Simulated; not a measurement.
Crystal: LaAs.

```
CELL_PARAMETERS angstrom
0.00000 2.94720 2.94720
2.94720 0.00000 2.94720
2.94720 2.94720 0.00000
ATOMIC_POSITIONS crystal
La 0.50000 0.50000 0.50000
As 0.00000 0.00000 0.00000
```

The cell isn't the ideal one: volume scaled by 0.88.

Below is the output of the program for this cell. Logs are shortened: lines on timing, memory, paths and dates and some standing lists are left out, and cuts for length are marked.

```text
Warning: RAYON_NUM_THREADS=2 ignored (pool sized by the plan → 2); use --threads N
LAPW: plane waves up to 7.045 Å⁻¹, error target 1.0e-3 eV per atom; small_component_spin mean_spin; As in spheres of 1.463 Å, 23 of its electrons in bands, Dirac shells []; La in spheres of 1.484 Å, 29 of its electrons in bands, Dirac shells [] (how accurate: hamiltonian.pseudopotentials.lapw.basis_error, Limitations)
Engine: dft, x86_64-unknown-linux-gnu
Pseudopotentials: kind: all_electron
Pseudopotential: La, LAPW, valence charge 29, lapw/all_electron/scalar/gaussian/La, Koelling and Harmon's equation, gaussian nucleus
Pseudopotential: As, LAPW, valence charge 23, lapw/all_electron/scalar/gaussian/As, Koelling and Harmon's equation, gaussian nucleus
Functional definition: RPBE
  parameter kappa = 0.804
  parameter beta = 0.06672455060314922
  exchange = rpbe_x(kappa = kappa, mu = beta*pi^2/3)
  correlation = pbe_c(beta = beta)
Crystal: 2 atoms, lattice volume = 51.199 Å³
Basis set: ecut = 189.0818394663382 eV, 307 PW (Γ), exchange–correlation at level 2
Bands: 32, of which v1, the nominal top of the filled ones, is band 26 counted from 1 (25 counted from 0)
Symmetry: 48 space group operations
Space group: Fm-3m (ITA 225), of the structure as read, at distance tolerance 3.7e-5 Å
k-points: 29 of 512
Non-local potential: La, projectors of the file, none
Non-local potential: As, projectors of the file, none
Initial density: superposition of atomic densities (chi_scale 0.1, normalization cell, long waves kept (reshape's long-wave potential 0.00 eV rms))
Initial wavefunctions: plane waves of lowest kinetic energy (no species holds an atomic orbital)
Functional: x = rpbe, c = pbe(β = 0.06672455060314922)
iter 1 solved again at ethr=1.20e-3 eV; its pass at ethr=1.00e-1 eV (dr2=6.23e-1 eV) is discarded
SCF iter   1: F=—  HF=-292650.507578 eV  |F-HF|=—  |Δ(HF+E_count)|=         —  Δρ=2.49e-2  dr2=6.23e-1  ethr=1.20e-3  ⟨swp⟩=2.1  Hψ=5959  notcnv=0
preconditioner: auto → none  [insulator: Δε(μ)=0.144 eV  Ē_g=11.579 eV  σ=0.020 eV  W_gap=1.00  n_scr=14 (ndim 8)  ℏωp=19.4 eV  f_vac=0.000  D(μ)=0.00/eV (n_scr^D=0)  ε∞_Penn≈3.8]
iter 2 solved again at ethr=3.67e-5 eV; its pass at ethr=1.20e-3 eV (dr2=1.91e-2 eV) is discarded
SCF iter   2: F=—  HF=-292650.395876 eV  |F-HF|=—  |Δ(HF+E_count)|=   1.12e-1  Δρ=5.83e-3  dr2=1.91e-2  ethr=3.67e-5  ⟨swp⟩=2.0  Hψ=4958  notcnv=0
SCF iter   3: F=—  HF=-292650.391272 eV  |F-HF|=—  |Δ(HF+E_count)|=         —  Δρ=4.37e-3  dr2=1.74e-2  ethr=3.67e-5  ⟨swp⟩=3.0  Hψ=3097  notcnv=0
the basis was enlarged: its passes take 140.2 KiB over the memory plan, 2 of 2 planned eigensolver slots
SCF iter   4: F=—  HF=-292650.392177 eV  |F-HF|=—  |Δ(HF+E_count)|=   9.05e-4  Δρ=9.11e-4  dr2=5.10e-4  ethr=3.35e-5  ⟨swp⟩=2.0  Hψ=3013  notcnv=0
SCF iter   5: F=—  HF=-292650.392655 eV  |F-HF|=—  |Δ(HF+E_count)|=   4.79e-4  Δρ=1.08e-4  dr2=5.18e-6  ethr=9.80e-7  ⟨swp⟩=3.0  Hψ=2919  notcnv=0
SCF iter   6: F=—  HF=-292650.392670 eV  |F-HF|=—  |Δ(HF+E_count)|=   1.47e-5  Δρ=3.13e-5  dr2=2.13e-7  ethr=9.96e-9  ⟨swp⟩=3.0  Hψ=3043  notcnv=0
SCF iter   7: F=-292650.392671 eV  HF=-292650.392671 eV  |F-HF|=2.33e-8  |Δ(HF+E_count)|=   1.24e-6  Δρ=5.26e-6  dr2=6.59e-9  ethr=4.10e-10  ⟨swp⟩=3.1  Hψ=3071  notcnv=0
SCF 1 converged in 7 iterations: F = -292650.392671 eV  dr2 = 6.59e-9
SCF converged after 7 iterations
Free energy (F): -292650.392671 eV
Harris-Foulkes:  -292650.392671 eV  (|F-HF|=2.33e-8)
Internal energy: -292650.392657 eV  (E = F + TS)
E sigma→0 (E₀):  -292650.392664 eV
Entropy (-TS):   -0.000014 eV (-0.007 meV/atom)
Fermi energy:    14.151272 eV
--- Per-component energies (eV) ---
  E_band       = -3539.388293
  E_kinetic    = 309760.371003
  E_xc         = -7851.889378
  E_electrostatic = -594558.874282  (all electrons and nuclei)
  E_smearing   = -0.000014  (= −TS)
  E_closure    = 0.000000  (closes the sum)
  E_atoms      = -292638.852149  (free atoms, spherical and without spin; not in F)
  Σ components = -292650.392671   (vs F -292650.392671, Δ=0.00e0)
  Basis errors (estimates in eV, not in F): energy 4.8e-4 per atom: plane waves 4.4e-4 (2.3e-4 summed), levels above the bands 0.0e0, relativity 3.2e-8, radial functions 3.9e-5, core shells 6.1e-11; eigenvalues (radial functions only) 1.5e-6; not estimated: angular momenta, meshes, grids; target (lapw.basis_error) 1.0e-3; muffin-tin radii As 1.463 Å, La 1.484 Å
--- Forces (eV/Å), atoms counted from 1 ---
  atom   1  La     0.00000000    -0.00000000    -0.00000000
  atom   2  As    -0.00000000     0.00000000    -0.00000000
  max |Σ_I F_I| component: 3.29e-30 eV/Å
--- Stress (GPa, compression-positive) ---
       15.027281       0.000000       0.000000
        0.000000      15.027281      -0.000000
        0.000000      -0.000000      15.027281
  P = ⅓ Tr σ = 15.0273 GPa (150.273 kbar)
--- Band table (eV; the first three rows and the last of 29) ---
  k-point 0: bands = ["-244.0892", "-177.6359", "-177.6359", "-177.6359", "-169.5174", "-112.7966", "-112.7966", "-112.7966", "-81.5998", "-81.5998", "-81.5998", "-81.5797", "-81.5797", "-19.7871", "-19.7871", "-19.7716", "-19.7716", "-19.7716", "-17.3768", "-0.9472", "-0.9472", "-0.9472", "4.0939", "14.3590", "14.3590", "14.3590", "15.9035", "15.9035", "15.9035", "16.9510", "16.9510", "16.9699"]
  k-point 1: bands = ["-244.0892", "-177.6359", "-177.6359", "-177.6359", "-169.5174", "-112.7966", "-112.7966", "-112.7966", "-81.5998", "-81.5998", "-81.5998", "-81.5797", "-81.5797", "-19.7872", "-19.7872", "-19.7715", "-19.7715", "-19.7715", "-17.3663", "-1.1219", "-0.9538", "-0.9538", "4.3678", "13.5548", "13.8283", "13.8283", "15.9335", "16.1412", "16.1412", "17.2182", "17.2452", "17.2452"]
  k-point 2: bands = ["-244.0892", "-177.6359", "-177.6359", "-177.6359", "-169.5174", "-112.7966", "-112.7966", "-112.7966", "-81.5998", "-81.5998", "-81.5998", "-81.5797", "-81.5797", "-19.7874", "-19.7874", "-19.7715", "-19.7713", "-19.7713", "-17.3407", "-1.4933", "-0.9696", "-0.9696", "5.0070", "12.2292", "13.0129", "13.0129", "16.0960", "16.6591", "16.6591", "17.4524", "17.4524", "17.4938"]
  k-point 28: bands = ["-244.0892", "-177.6359", "-177.6359", "-177.6359", "-169.5174", "-112.7966", "-112.7966", "-112.7966", "-81.5998", "-81.5998", "-81.5998", "-81.5797", "-81.5797", "-19.7940", "-19.7872", "-19.7712", "-19.7712", "-19.7704", "-17.2721", "-1.4148", "-1.4148", "-1.3135", "4.9733", "12.2932", "13.1690", "13.1690", "16.5048", "16.5048", "17.4124", "17.4124", "17.4964", "17.6042"]
```

Task: What input gives this log?

Result: Single point with RPBE, no spin polarisation. The files as run (others can give the same):

input.yaml
```yaml
crystal:
  lattice:
    - [0.0, 2.9472023541, 2.9472023541]
    - [2.9472023541, 0.0, 2.9472023541]
    - [2.9472023541, 2.9472023541, 0.0]
  atoms:
    - { symbol: La, position: [0.5, 0.5, 0.5] }
    - { symbol: As, position: [0.0, 0.0, 0.0] }
kpoints:
  mp_grid: { grid: [8, 8, 8] }
scf:
  occupations: { method: gaussian, width: 0.02 }
hamiltonian:
  xc: rpbe
  pseudopotentials: { kind: all_electron, lapw: { basis_error: 0.001 } }
output:
  forces: true
  stress: true
  eigenvalues: true
```

Potentials or basis: all-electron LAPW, scalar-relativistic.
Command:
```console
$ dft run input.yaml --threads 2 --pin off --max-ram 6144MiB --backend cpu --events-out ev --progress --plain --runs-dir out
```

Caveat: so large a pressure means that the cell lies far from this level's equilibrium, or that cutoff or potentials fall short.

The RPBE single point behind this (2 atoms in its input) needed 1.7 s on 2 threads of AMD EPYC 9R45 (Zen 5), with a peak memory of 0.33 GiB. The host was shared with other jobs. The program was a development build.
